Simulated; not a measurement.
# 39K NMR of the central transition in K2CaC2O6

Cell: a structure deposited in the COD, taken as it stands.

Space group R-3m:H (No. 166); a = 5.3822, c = 18.1560 Å, γ = 120.00°.

| site | Wyckoff | site symmetry | x | y | z |
| --- | --- | --- | --- | --- | --- |
| K | 6c | 3m | 0.0000 | 0.0000 | 0.2093 |
| Ca | 3a | -3m | 0.0000 | 0.0000 | 0.0000 |
| C | 6c | 3m | 0.0000 | 0.0000 | 0.5883 |
| O | 18h | .m | 0.1378 | 0.8622 | 0.5875 |

One atom of each set is listed; the run and its k-mesh use a cell of 11 atoms with edges of 6.80, 6.80, 6.80 Å.

Computed with an electronic-structure code: DFT, PBE, plane waves and PAW (field gradients read without the response of the frozen cores, which leaves them typically 4 to 6 % off), scalar-relativistic, 420 eV cutoff, Γ-centred 5×5×5 k-points, Fermi–Dirac smearing 0.02 eV.

39K has I = 3/2 and Q = 60.30 mb (Pyykkö 2018); at 21.1 T its Larmor frequency is ν₀ = 42.0 MHz. Only the quadrupole interaction is simulated: positions count from each site's isotropic chemical shift, and J coupling is left out, as are shift anisotropy and dipolar coupling, which fast spinning averages.

Question: Simulate the second-order pattern (fast magic-angle spinning, Gaussian broadening 0.3 kHz) of site K (9 O at 2.82–2.98 Å).

Answer: The calculation gives C_Q = 3.13 MHz and η = 0.00, so ν_Q = 1.56 MHz and the centre of gravity lies at -139 ppm (-5.83 kHz).

(offset (kHz), height): (-15.08, 0), (-14.48, 4), (-13.89, 6), (-13.29, 6), (-12.70, 7), (-12.10, 7), (-11.51, 7), (-10.91, 7), (-10.32, 8), (-9.72, 8), (-9.13, 84), (-8.53, 74), (-7.94, 54), (-7.34, 48), (-6.75, 45), (-6.15, 44), (-5.56, 44), (-4.96, 46), (-4.37, 48), (-3.77, 54), (-3.18, 65), (-2.58, 100), (-1.99, 91), (-1.39, 0)

An axis of threefold or higher order runs through K, so V_zz lies along it and η is zero.

At this cell the principal stresses reach 5 GPa in size with PBE, which can matter for small gradients. The largest force is 0.8 eV/Å, so the atoms aren't at the calculated equilibrium and relaxing them would move these values.

Cost: the run behind this (11 atoms in its input) took 6 s (wall time) on one thread of Intel Xeon 6975P-C (Granite Rapids), with a peak memory of 0.51 GiB. Command: `dft run input.yaml --threads 1 --pin off --max-ram 3072MiB --backend cpu --events-out ev --progress --plain --runs-dir out`. The host was shared with other jobs. The program was a development build.
